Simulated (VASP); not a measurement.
# Deformation potentials for 5 oxides

PBE, strained cells, VASP 6.6.1. Relative volume step: 0.01; ENCUT (eV): 640.

| System | Space group | Gap against ln V (eV) | Direct gap at Γ against ln V (eV) | Gap under pressure, all axes scaled alike (meV/GPa) | Gap on the mesh run (eV) |
|---|---|---|---|---|---|
| CO₂ | Cmce | -0.21 | -0.83 | 59.4 | 6.450 |
| TiO₂ | P4_2/mnm | -0.83 | -0.83 | 3.9 | 1.826 |
| TiO₂ | I4_1/amd | -1.03 | -2.86 | 5.5 | 2.098 |
| SnO₂ | P4_2/mnm | -10.20 | -10.20 | 58.0 | 0.642 |
| PbO | P4/nmm | 4.25 | -2.20 | -158.3 | 1.744 |

## Input for TiO₂ (P4_2/mnm)

INCAR.step1:
```
  PREC = Accurate
  ENCUT = 600
  EDIFF = 1E-7
  ISMEAR = 0
  SIGMA = 0.05
  ALGO = Normal
  LREAL = F
  LASPH = T
  NELM = 100
  LWAVE = F
  LCHARG = F
  IBRION = 2
  NSW = 30
  ISIF = 3
  EDIFFG = -0.005
  KPAR = 4
```

INCAR.step2, as INCAR.step1 but for:
```
- ENCUT = 600
- EDIFF = 1E-7
- NSW = 30
- ISIF = 3
+ ENCUT = 640
+ EDIFF = 1E-6
+ NSW = 15
```

KPOINTS.step1:
```
k-points
0
Gamma
  5 5 8
```

KPOINTS.step2:
```
Automatic mesh
0
Gamma
  7 7 11
  0 0 0
```

POSCAR.step1:
```
TiO2
1.0
    4.5998373200      0.0000000000      0.0000000000
    0.0000000000      4.5998373200      0.0000000000
    0.0000000000      0.0000000000      2.9592135600
Ti O
2 4
Direct
    0.0000000000      0.0000000000      0.5000000000
    0.5000000000      0.5000000000      0.0000000000
    0.3043213200      0.3043213200      0.5000000000
    0.1956786800      0.8043213200      0.0000000000
    0.8043213200      0.1956786800      0.0000000000
    0.6956786800      0.6956786800      0.5000000000
```

POSCAR.step2:
```
TiO2
1.0
    4.6446526228      0.0000000000      0.0000000000
    0.0000000000      4.6446526228      0.0000000000
    0.0000000000      0.0000000000      2.9671419288
Ti O
2 4
Direct
    0.0000000000      0.0000000000      0.5000000000
    0.5000000000      0.5000000000      0.0000000000
    0.3050066520      0.3050066520      0.5000000000
    0.1949933480      0.8050066520      0.0000000000
    0.8050066520      0.1949933480      0.0000000000
    0.6949933480      0.6949933480      0.5000000000
```

POSCAR.step3:
```
TiO2
1.0
    4.6600834758      0.0000000000      0.0000000000
    0.0000000000      4.6600834758      0.0000000000
    0.0000000000      0.0000000000      2.9769996156
Ti O
2 4
Direct
    0.0000000000      0.0000000000      0.5000000000
    0.5000000000      0.5000000000      0.0000000000
    0.3050066520      0.3050066520      0.5000000000
    0.1949933480      0.8050066520      0.0000000000
    0.8050066520      0.1949933480      0.0000000000
    0.6949933480      0.6949933480      0.5000000000
```

POSCAR.step4:
```
TiO2
1.0
    4.6291185515      0.0000000000      0.0000000000
    0.0000000000      4.6291185515      0.0000000000
    0.0000000000      0.0000000000      2.9572183031
Ti O
2 4
Direct
    0.0000000000      0.0000000000      0.5000000000
    0.5000000000      0.5000000000      0.0000000000
    0.3050066520      0.3050066520      0.5000000000
    0.1949933480      0.8050066520      0.0000000000
    0.8050066520      0.1949933480      0.0000000000
    0.6949933480      0.6949933480      0.5000000000
```

Commands (each step's output is kept before the next begins):
```
cat potpaw_PBE.64/Ti_sv/POTCAR potpaw_PBE.64/O/POTCAR > POTCAR
cp INCAR.step1 INCAR
cp KPOINTS.step1 KPOINTS
cp POSCAR.step1 POSCAR
mpirun -np 4 vasp_std > vasp.out
rm WAVECAR CHG
cp INCAR.step2 INCAR
cp KPOINTS.step2 KPOINTS
cp POSCAR.step2 POSCAR
mpirun -np 4 vasp_std > vasp.out
rm WAVECAR CHG
cp POSCAR.step3 POSCAR
mpirun -np 4 vasp_std > vasp.out
rm WAVECAR CHG
cp POSCAR.step4 POSCAR
mpirun -np 4 vasp_std > vasp.out
```

Cost: 5 timed runs behind this (inputs of 4 to 6 atoms) needed 2.9 to 27 min of wall time each (median 8.8 min), on 4 to 8 MPI ranks of various AMD EPYC and Intel Xeon processors. The hosts were shared with other jobs, which can slow a run.
